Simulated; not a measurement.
Generalised stacking fault in AlGaN$_{2}$

These are results of DFT r2SCAN, scalar-relativistic, plane waves, PAW, not measurements. The runs took a 500 eV cutoff, a Γ-centred 8×8×3 mesh and Gaussian smearing (0.05 eV). No spin polarisation. Energies are free energies at this smearing, counted from the undisturbed cell; pressure is positive in compression.

The starting cell (as given, not relaxed at this level; it stands at -0.4 GPa, and it needn't be the usual structure):

```
CELL_PARAMETERS angstrom
-3.14528 0.00000 0.00000
-1.57264 -2.72389 0.00000
0.00000 0.00000 10.19379
ATOMIC_POSITIONS crystal
Al 0.00000 0.00000 0.34738
Al 0.00000 0.00000 0.84738
Ga 0.66667 0.66667 0.09634
Ga 0.66667 0.66667 0.59634
N 0.66667 0.66667 0.90365
N 0.66667 0.66667 0.40365
N 0.00000 0.00000 0.16183
N 0.00000 0.00000 0.66183
```

The cut lies on the cell's a–b face, a (0 0 1) plane (indices in the standard cell, whose axes needn't be the Cartesian ones shown) of area 8.57 Å², between layers 1.96 Å apart. Vector c is tilted by f times 1·a + 1·b (length 5.448 Å) with the atoms' Cartesian places fixed: one unrelaxed fault a cell.

```
     f  γ (mJ/m²) shear traction, the slope of γ along the slip (GPa) gap on the mesh (eV)
0.0000          0                                                  0.0                  3.37
0.0833        380                                                    ?                     ?
0.1667       1404                                                    ?                     ?
0.2500       2469                                                 17.5                  2.75
0.3333       2854                                                  0.0                  2.64
0.4167       2672                                                 -5.0                  2.74
0.5000       2631                                                    ?                     ?
0.5833       3071                                                 12.8                  2.42
0.6667       3462                                                  0.0                  2.23
0.7500       2867                                                -24.9                  2.46
0.8333       1520                                                -30.4                  2.91
0.9167        393                                                -17.4                  3.24
```

Q: Give the withheld values.

A: shear traction, the slope of γ along the slip (GPa) at f = 0.0833: 16.5; gap on the mesh (eV) at f = 0.0833: 3.30; shear traction, the slope of γ along the slip (GPa) at f = 0.1667: 26.2; gap on the mesh (eV) at f = 0.1667: 3.10; shear traction, the slope of γ along the slip (GPa) at f = 0.5000: 4.6; gap on the mesh (eV) at f = 0.5000: 2.72.

Cost: 12 runs of about 7.9 core-minutes in all, on Arm Neoverse V1 (shared hosts).